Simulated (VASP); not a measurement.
A run of VASP 6.6.1 is set up as follows.

The input INCAR:

```
ALGO = Normal
EDIFF = 1E-7
ENCUT = 520
GGA = PE
ISIF = 2
ISMEAR = -1
ISPIN = 2
LASPH = T
LCHARG = T
LELF = T
LMAXMIX = 4
LORBIT = 11
LREAL = F
LVHAR = T
LWAVE = F
MAGMOM = 3 3 0 0 0 0
NBANDS = 33
NELM = 150
PREC = Accurate
SIGMA = 0.05
```

File KPOINTS:

```
k-points
0
Gamma
  9 9 7
```

The input POSCAR:

```
FeO2
1.0
    1.5224340000     -5.5642900000      0.0000000000
    1.5224340000      5.5642900000      0.0000000000
    0.0000000000      0.0000000000      3.8973140000
Fe O
2 4
Direct
    0.6623930000      0.3376070000      0.2500000000
    0.3376070000      0.6623930000      0.7500000000
    0.0522150000      0.9477850000      0.2500000000
    0.9477850000      0.0522150000      0.7500000000
    0.2906990000      0.7093010000      0.2500000000
    0.7093010000      0.2906990000      0.7500000000
```

Potentials or basis: VASP PAW PBE potentials, release 64 (Fe, O).

The run is started by

```sh
$ cat potpaw_PBE.64/Fe/POTCAR potpaw_PBE.64/O/POTCAR > POTCAR
$ mpirun -np 1 vasp_std > vasp.out
```

What does it give for the net moment?

5.49 μB per cell.

What does it give for the site moments?

Fe +2.56; O +0.10, +0.01 μB.

Estimate the band gap on the k mesh.

none (metal or under the smearing width).

Forces on the atoms (eV/Å):
```
Fe   0.000  1.016  0.000
Fe   0.000 -1.016  0.000
O    0.000 -2.623  0.000
O    0.000  2.623  0.000
O    0.000  0.429  0.000
O    0.000 -0.429  0.000
```

Caveat: semilocal functionals often make such compounds metallic where correlation or magnetic order opens a gap, which also shifts bond lengths; only a ferromagnetic start was run, and an antiferromagnetic order may lie lower in energy; forces of over 1 eV/Å show positions far from the minimum, so gaps and moduli don't describe the material at rest. With open d or f shells a metallic result of PBE can be an artefact of self-interaction; +U or a hybrid may open a gap.

Timing: the PBE single point behind this (6 atoms in its input) took 16 min of wall time on one MPI rank of Intel Xeon Platinum 8488C (Sapphire Rapids). The host was shared with other jobs, which can slow a run.
